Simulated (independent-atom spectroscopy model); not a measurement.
## Electron backscattering and penetration of SrMg₂Sb₂

Material: SrMg₂Sb₂, density 4.21 g/cm³ (from a cell in the Crystallography Open Database). Simulated by single-scattering Monte Carlo in a thick homogeneous target (6000 tracks per energy, so values carry statistical noise): Dirac partial-wave elastic cross sections of free atoms and continuous slowing down by the Joy-Luo formula, without straggling or secondary electrons. Tracks are followed down to 3 % of the beam energy or 100 eV, whichever is larger.

Input settings:

```yaml
task: "sem"
elements: ["Sr", "Mg", "Sb"]
counts: [1, 2, 2]
density: 4.21   # g/cm^3
beam_energy: [15, 25, 50]   # keV
tilt: 70   # deg
```

Beam tilt 70° from the normal.

```csv
beam (keV),backscatter coefficient,mean exit energy / beam energy,depth holding 99 % of tracks (nm),median deposition depth (nm),radius holding 90 % of exits (nm)
15,0.62,0.83,1200,310,720
25,0.64,0.84,2800,730,1600
50,0.63,0.84,8900,2300,5100
```

Run: 1.5 s of CPU time on 1 thread of Intel(R) Xeon(R) Processor @ 2.60GHz (shared host), peak memory 0.87 GiB.
